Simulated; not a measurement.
# How much does the functional matter for the cell of LaCuSeO?

The starting cell is an entry of the Crystallography Open Database (2002):

```xyz
8
Lattice="4.0671 0.0000 0.0000 0.0000 4.0671 0.0000 0.0000 0.0000 8.7975" Properties=species:S:1:pos:R:3 pbc="T T T"
La    2.0336    0.0000    1.2299
La    0.0000    2.0336    7.5676
Cu    2.0336    2.0336    4.3987
Cu    0.0000    0.0000    4.3987
Se    2.0336    0.0000    5.8926
Se    0.0000    2.0336    2.9049
O     2.0336    2.0336    0.0000
O     0.0000    0.0000    0.0000
```

Atoms and cell were relaxed at zero pressure with plane-wave PAW DFT (one set of PAW datasets, made under PBE, for all functionals; 420 eV, r2SCAN 500 eV; 6×6×4 Γ-centred mesh, fermi-dirac occupations of width 0.020 eV; no spin polarisation, no spin-orbit coupling, no dispersion correction), keeping the symmetry (P4/nmm, No. 129).

Question: What cells and energies do LDA, PBEsol, PBE, r2SCAN give?

Answer: The relaxed conventional cells:

| functional | a (Å) | c (Å) | volume (Å³/atom) | formation energy (eV/atom) |
| --- | --- | --- | --- | --- |
| LDA | 3.980 | 8.535 | 16.90 | -2.154 |
| PBEsol | 4.017 | 8.636 | 17.42 | -2.044 |
| PBE | 4.076 | 8.849 | 18.37 | -2.002 |
| r2SCAN | 4.056 | 8.817 | 18.13 | -2.221 |
| the entry | 4.067 | 8.797 | 18.19 | – |

LDA gives the smallest volume and PBE the largest, 8.7 % more, the usual order, since LDA overbinds and PBE's gradient terms loosen the lattice. Against the entry's volume: LDA -7.1 %, PBEsol -4.3 %, PBE +1.0 %, r2SCAN -0.3 %; r2SCAN comes nearest. The formation energies span 0.22 eV an atom, lowest under r2SCAN.

Caveats: each relaxation keeps the start's symmetry, so a distorted cell may lie lower; computed cells are at 0 K with fixed nuclei, while the entry holds thermal expansion, often some tenths of a per cent in volume and more in soft crystals; formation energies are at zero smearing against the elements' usual phases under the same functional, gases as free molecules, uncorrected.

Run times: 5 timed runs behind this (inputs of 8 atoms) took 62 to 94 s of wall time each (median 85 s), on 2 threads of Intel Xeon Platinum 8488C (Sapphire Rapids). Launch command: `dft run input.yaml --threads 2 --pin off --max-ram 5632MiB --backend cpu --events-out ev --progress --plain --runs-dir out`. The hosts were shared, and the program was a development build.
